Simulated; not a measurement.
**Computed properties of NaCNS (Pnma)**

All numbers come from an electronic-structure code. The values are computed, spin-unpolarised, and not measurements.

The cell is a 16-atom cell of NaCNS (Pnma) from a materials database; cell and atoms were relaxed with r2SCAN. The symmetry is Pnma (No. 62, orthorhombic); conventional cell a = 13.344 Å, b = 4.019 Å, c = 5.611 Å, 18.81 Å³ an atom. Around Na lie 3 N at 2.42–2.54 Å and 3 S at 2.93–2.96 Å; around C lie 1 N at 1.18 Å and 1 S at 1.63 Å; around S lie 1 C at 1.63 Å and 3 Na at 2.93–2.96 Å; around N lie 1 C at 1.18 Å and 3 Na at 2.42–2.54 Å.

```xyz
16
Lattice="13.3441 0.0000 0.0000 0.0000 4.0189 0.0000 0.0000 0.0000 5.6108" Properties=species:S:1:pos:R:3 pbc="T T T"
Na   11.9478    1.0047    3.1351
Na    8.0682    3.0141    0.3298
Na    1.3962    3.0141    2.4756
Na    5.2758    1.0047    5.2810
C     1.5405    1.0047    4.9170
C     5.1315    3.0141    2.1116
C     8.2126    1.0047    3.4991
C    11.8035    3.0141    0.6937
S     2.4745    1.0047    0.6401
S    10.8696    3.0141    4.9706
S     4.1976    3.0141    3.4455
S     9.1465    1.0047    2.1653
N    12.4633    3.0141    1.6702
N     7.5528    1.0047    4.4756
N     0.8807    1.0047    3.9405
N     5.7913    3.0141    1.1351
```

Relaxed lattice by functional, symmetry kept:
```csv
functional,k mesh,a (Å),b (Å),c (Å),volume (Å³/atom)
PBE,2×6×4,13.621,4.123,5.705,20.03
r2SCAN,2×6×4,13.344,4.019,5.611,18.81
```

Gaps on the r2SCAN cell, each the least over its mesh and the special points:
```tsv
level	k mesh	gap (eV)	kind	edges	least direct gap (eV)
r2SCAN	2×6×4	4.58	indirect	Γ–Z (0.15) → Γ–Z (0.95)	4.69
HSE06	2×4×4	5.34	indirect	Γ–Z (0.15) → Γ–Z (0.95)	5.44
PBE0	2×4×4	6.09	indirect	Γ–Z (0.15) → Γ–Z (0.95)	6.18
```
Wave cutoffs: 420 eV, 500 eV (r2SCAN).
Points off the special ones are mesh points or PBE's searched band edges, reused at the other levels. PBE's own run along the path (4.15 eV) came before the search for the edges and missed one, so it isn't listed.

With HSE06 the valence top lies at Γ–Z (0.15 of the way from Γ) and the conduction bottom at Γ–Z (0.95 of the way from Γ), 5.34 eV higher; the smallest vertical gap, at Γ, is 5.44 eV. A second conduction valley, at Y, lies only 39 meV higher, so their order isn't settled.

All these functionals give a gap of the same kind, indirect.

r2SCAN (ground state on 2×6×4): ε∞: 2.63, 2.28 and 3.08 along x, y and z. Born charges, averaged over directions: Na +1.18, C +0.74, S -0.73, N -1.20 e. The program notes that the ground state's band table doesn't vouch for all the bands that the response reads.

The meshes of the hybrids are coarse, so their gaps aren't converged to the digits shown.

Run times: 7 timed runs behind this (inputs of 16 atoms) took 21 s to 3.1 min of wall time each (median 74 s), on one NVIDIA H100 GPU, with 2 threads of AMD EPYC 7R13 (Zen 3). Among them: r2SCAN single point, 21 s; PBE band structure, 48 s; PBE relaxation, 50 s; r2SCAN relaxation, 74 s; HSE06 single point, 2.9 min; PBE0 single point, 3.1 min. This isn't a like-for-like benchmark. The hosts were shared, so the times are rough. The program was a development build.
